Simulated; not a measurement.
InBi:

```xyz
4
Lattice="4.9589 0.0000 0.0000 0.0000 4.9589 0.0000 0.0000 0.0000 4.8396" Properties=species:S:1:pos:R:3 pbc="T T T"
Bi    2.4794    0.0000    2.9434
Bi    0.0000    2.4794    1.8962
In    2.4794    2.4794    0.0000
In    0.0000    0.0000    0.0000
```

Base run:

| Item | Value |
| --- | --- |
| Program | unnamed code |
| Functional | PBEsol |
| Potentials or basis | all-electron LAPW, scalar-relativistic |
| Cutoff | 186 eV (chosen from the basis error) |
| Basis error allowed | 0.002 eV/atom |
| k mesh | 6 × 6 × 6 |
| Occupations | fermi-dirac, width 0.05 eV |
| Spin | no spin polarisation |

Its results: pressure -0.8 GPa; largest force 0.024 eV/Å.

Question: The run is repeated on the same cell with these changes: functional from PBEsol to r2SCAN. What comes out?

Answer: Pressure 0.9 GPa; largest force 0.253 eV/Å.

Wall time of the runs with 4 atoms in the input: PBEsol band structure, 42 s; r2SCAN band structure, 48 s. They ran on 2 threads of Arm Neoverse V1. This isn't a like-for-like benchmark. The hosts were shared with other jobs. The program was a development build.
